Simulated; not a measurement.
**Trial inputs on YB2**

The reference input for the program (plane-wave DFT with PAW):

```yaml
crystal:
  lattice:
    - [3.3041995067, 0.0, 0.0]
    - [-1.6520997534, 2.861520712, 0.0]
    - [0.0, 0.0, 3.8465]
  atoms:
    - { symbol: "Y", position: [0.0, 0.0, 0.0] }
    - { symbol: B, position: [0.3333333333, 0.6666666667, 0.5] }
    - { symbol: B, position: [0.6666666667, 0.3333333333, 0.5] }
basis:
  ecutwfc: 420
kpoints:
  mp_grid: { grid: [6, 6, 4] }
hamiltonian:
  xc: pbe
scf:
  occupations: { method: gaussian, width: 0.1 }
output:
  forces: true
  stress: true
  eigenvalues: true
```

Command:

```bash
dft run input.yaml --threads 1 --pin off --max-ram 1331MiB --backend cpu --events-out ev --progress --plain --runs-dir out
```

The run converges in 6 SCF iterations on 21 irreducible k-points: pressure -0.58 GPa, no gap.

These settings were drawn at random to show what each does; none of the numbers is a converged property of the crystal. Each trial's input is given as a difference from the reference's; energies are extrapolated to zero smearing where there is one, and pressure is positive in compression. Charged cells sit in a uniform background, and their pressures hang on that convention.

Trial 1:

```diff
 basis:
-  ecutwfc: 420
+  ecutwfc: "11 Ha"
 hamiltonian:
-  xc: pbe
+  xc: r2scan
```

The run converges in 6 SCF iterations on 21 irreducible k-points: pressure 0.07 GPa (unreliable at so low a cutoff), no gap. It warns that the cutoff lies under the recommended one, 500 eV for these potentials.

Trial 2:

```diff
 basis:
-  ecutwfc: 420
+  ecutwfc: high
+  ecutrho_ratio: 2
+  precision: f64
 hamiltonian:
-  xc: pbe
+  xc: blyp
 scf:
+  n_extra_bands: 20
+  mixing: { ndim: 6, preconditioner: kerker_dos }
+  convergence: { dr2_threshold: tight }
+  max_iter: 68
```

The program refuses the input:

```text
Error: YAML parse error: error: line 11 column 12: expected `<number> [<unit>]`, got `high`
```

Trial 3:

```diff
 kpoints:
-  mp_grid: { grid: [6, 6, 4] }
+  mp_grid: { kspacing: 1.1 }
 hamiltonian:
+  dispersion: d3bj
 scf:
+  max_iter: 40
```

The run converges in 7 SCF iterations on 4 irreducible k-points: pressure -8.48 GPa, no gap.

Trial 4:

```diff
 basis:
+  xc_grid: 4
 output:
+  populations: true
```

The run converges in 6 SCF iterations on 21 irreducible k-points: the reference's energy to 0.01 meV per atom, pressure -0.58 GPa, no gap.

Trial 5 (atoms moved):

```diff
 crystal:
   atoms:
-    - { symbol: "Y", position: [0.0, 0.0, 0.0] }
-    - { symbol: B, position: [0.3333333333, 0.6666666667, 0.5] }
-    - { symbol: B, position: [0.6666666667, 0.3333333333, 0.5] }
+    - { symbol: "Y", position: [0.0128082633, 0.0277752798, -0.0022936569] }
+    - { symbol: B, position: [0.336166718, 0.6694250997, 0.496434952] }
+    - { symbol: B, position: [0.6543043248, 0.3146897436, 0.5052743583] }
 basis:
-  ecutwfc: 420
+  ecutwfc: "15 Ha"
 kpoints:
-  mp_grid: { grid: [6, 6, 4] }
+  mp_grid: { grid: [3, 3, 2], shift: [0, 0, 0.5] }
 hamiltonian:
-  xc: pbe
+  xc: lda
 scf:
-  occupations: { method: gaussian, width: 0.1 }
+  occupations: { method: cold, width: 0.013 }
+  convergence: { dr2_threshold: "1e-13 eV" }
```

The run converges in 13 SCF iterations on 9 irreducible k-points: pressure -7.25 GPa, largest force 1.060 eV/Å, no gap. It warns that the cutoff lies under the recommended one, 420 eV for these potentials.

Trial 6:

```diff
 basis:
-  ecutwfc: 420
+  ecutwfc: 30
 kpoints:
-  mp_grid: { grid: [6, 6, 4] }
+  mp_grid: { grid: [6, 6, 4], kspacing: 0.4 }
 hamiltonian:
-  xc: pbe
+  xc: pbesol
 scf:
+  max_iter: 69
```

The program refuses the input:

```text
Error: invalid value for `kpoints.mp_grid.kspacing`: mutually exclusive with `grid` — set one or the other
```

Next try, with these keys changed back:

```diff
 kpoints:
-  mp_grid: { grid: [6, 6, 4], kspacing: 0.4 }
+  mp_grid: { grid: [6, 6, 4] }
```

The run converges in 9 SCF iterations on 21 irreducible k-points: pressure -770 GPa (unreliable at so low a cutoff), no gap. It warns that the cutoff lies under the recommended one, 420 eV for these potentials.

Trial 7:

```diff
 kpoints:
-  mp_grid: { grid: [6, 6, 4] }
+  mp_grid: { grid: [3, 3, 2] }
 hamiltonian:
+  hubbard: { sites: [{ species: "Y", l: d, u_eff: 2.7 }] }
 scf:
-  occupations: { method: gaussian, width: 0.1 }
+  occupations: { method: tetrahedron }
+  mixing: { algorithm: broyden, preconditioner: kerker_dos }
+  max_iter: 80
+  convergence: { dr2_threshold: "1e-4 eV" }
 output:
+  dos: { projected: true }
```

The run converges in 7 SCF iterations on 6 irreducible k-points: pressure 2.19 GPa, no gap. It warns that the printed bands weren't solved further after the SCF; that the count of filled bands differs between k-points; that the SCF threshold is loose for the forces; that the SCF threshold is loose for the stress; that forces and stress under tetrahedra may miss the energy's slope. Under a U the state reached may not be the lowest.

Trial 8:

```diff
 basis:
-  ecutwfc: 420
+  ecutwfc: 210
+  ecutrho_ratio: 6
 kpoints:
-  mp_grid: { grid: [6, 6, 4] }
+  mp_grid: { grid: [3, 3, 1] }
 hamiltonian:
-  xc: pbe
+  xc: r2scan
+  dispersion: d3bjatm
 scf:
-  occupations: { method: gaussian, width: 0.1 }
+  occupations: { method: tetrahedron_uncorrected }
 output:
+  optics: { e_range: [0, 10], sigma: 0.2 }
```

The run converges in 10 SCF iterations on 3 irreducible k-points: pressure -3.80 GPa (unreliable at so low a cutoff), no gap. It warns that the printed bands weren't solved further after the SCF; that the cutoff lies under the recommended one, 500 eV for these potentials; that optics were asked on partly filled bands.

Trial 9:

```diff
+total_charge: 0.1
```

The run converges in 6 SCF iterations on 21 irreducible k-points: pressure 3.57 GPa (with the neutralising background of the charged cell), no gap.

Trial 10:

```diff
 kpoints:
-  mp_grid: { grid: [6, 6, 4] }
+  mp_grid: { grid: [2, 4, 3] }
 scf:
-  occupations: { method: gaussian, width: 0.1 }
+  occupations: { method: gaussian, width: "0.005 Ry" }
+magnetization:
+  spin_polarized: true
```

The run converges in 13 SCF iterations on 10 irreducible k-points: energy 57.5 meV per atom above the reference, pressure -1.64 GPa, largest force 0.061 eV/Å, no gap, cell moment 0.14 μB. It warns that no starting moments were given; that the mesh lowers the symmetry.

Wall-clock times with 3 atoms in the input, where recorded: PBEsol single point, 1.1 s; PBE+D3(BJ) single point, 2 s; LDA single point, 2.6 s; PBE+U single point, 3.8 s; PBE single point (4 runs), 2.2 to 5.6 s each; r2SCAN single point, 4.6 s; r2SCAN+D3(BJ)+ATM single point, 8.3 s. They ran on one thread (processor not recorded). This isn't a like-for-like benchmark. The program was a development build.
